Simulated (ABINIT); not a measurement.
Runs of ABINIT 10.8.3 (patched build) on ZrO2. Symmetry: Fm-3m, No. 225, cubic system. The conventional cell has a = 5.090 Å, b = 5.090 Å, c = 5.090 Å, α = 90.00°, β = 90.00°, γ = 90.00°. Zr (site symmetry m-3m) has 8 O at 2.20 Å as nearest neighbours. O (site symmetry -43m) has 4 Zr at 2.20 Å as nearest neighbours. Measurements of this composition are mostly on another form, of space group No. 14.

```csv
task,level,potentials or basis,k mesh,mesh quality,gap on the mesh (eV),pressure (GPa)
single point,LDA,JTH PAW LDA v2.0,7 × 7 × 7,not flagged,3.33,-10.1
band structure,AM05,JTH PAW PBE v2.0,9 × 9 × 9,not flagged,3.34,(a)
single point,PBEsol,JTH PAW PBE v2.0,5 × 5 × 5,coarse,3.48,-4.3
band structure,LDA-PZ,JTH PAW LDA v2.0,9 × 9 × 9,not flagged,(b),-9.9
band structure,rPW86PBE,JTH PAW PBE v2.0,9 × 9 × 9,not flagged,3.45,(c)
```

Alike in all rows: no spin polarisation; cell as given; cutoff (eV) 626; smearing fermi-dirac 0.05 eV.

Task: Fill in the values left out.

Result: (a) -4.2; (b) 3.29; (c) 10.7.

Caveats: some runs use coarse meshes; the PAW data sets were made with another functional, which shifts forces and pressure a little (some runs); an odd mesh through Γ misses points on the zone boundary, where band edges often lie (some runs).

A k mesh can miss the band edges, and the runs leave out spin-orbit coupling on Zr.

Runs at the PBE level aren't shown here.

Wall time of the runs with 3 atoms in the input: LDA single point, 14 s; PBEsol single point, 15 s; LDA-PZ band structure, 60 s; AM05 band structure, 67 s; rPW86PBE band structure, 72 s. They ran on one thread of Arm Neoverse V1. Launch command: `abinit run.abi > log 2>&1`. Each time covers all that its run computed. The hosts were shared, so the times are rough.
